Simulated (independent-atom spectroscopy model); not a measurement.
# Photoelectron survey of KLi₆IrO₆

Material: KLi₆IrO₆, density 4.282 g/cm³ (from a DFT-relaxed cell). Simulated survey. Each area is atoms × Dirac-Hartree-Slater cross section × dipole angular factor (unpolarised light) × TPP-2M mean free path, with flat transmission and tabulated elemental binding energies, so there are no chemical shifts. The TPP-2M gap parameter is set to 0, which shortens the paths if the solid is an insulator. At this photon energy non-dipole terms are ignored and TPP-2M is extrapolated. Listed are full shells bound by more than 14 eV, with kinetic energy above 150 eV and area above 1 % of the strongest (a doublet is listed only if both partners pass the cuts on binding and kinetic energy, and then whole if its stronger partner passes 1 %); Auger lines and the 2s levels of N, O and F are left out, and shallow levels are bands in real solids.

Conditions: photon energy 2984.3 eV, 45° between source and analyser.

```
binding energy (eV)  assignment  relative intensity
               48.0    Ir 5p3/2                 4.0
               60.8    Ir 4f7/2                11.0
               63.0    Ir 5p1/2                 2.0
               63.8    Ir 4f5/2                 8.7
               95.2       Ir 5s                 1.8
              294.6     K 2p3/2                 4.1
              296.3    Ir 4d5/2                33.2
              297.3     K 2p1/2                 2.1
              311.9    Ir 4d3/2                23.7
              378.6        K 2s                 6.0
              495.8    Ir 4p3/2                21.5
              532.0        O 1s                27.3
              577.8    Ir 4p1/2                 9.9
              691.1       Ir 4s                 7.4
             2040.0    Ir 3d5/2               100.0
             2116.0    Ir 3d3/2                67.8
```

Question: How do the shares of the listed intensity compare with the atomic fractions?

Answer: Ir: 88.0 % of the intensity, 7.1 % of the atoms; O: 8.3 % of the intensity, 42.9 % of the atoms; K: 3.7 % of the intensity, 7.1 % of the atoms. Subshell cross sections and mean free paths differ from peak to peak. No peak is listed for Li (not excited, outside the range or under the cut).
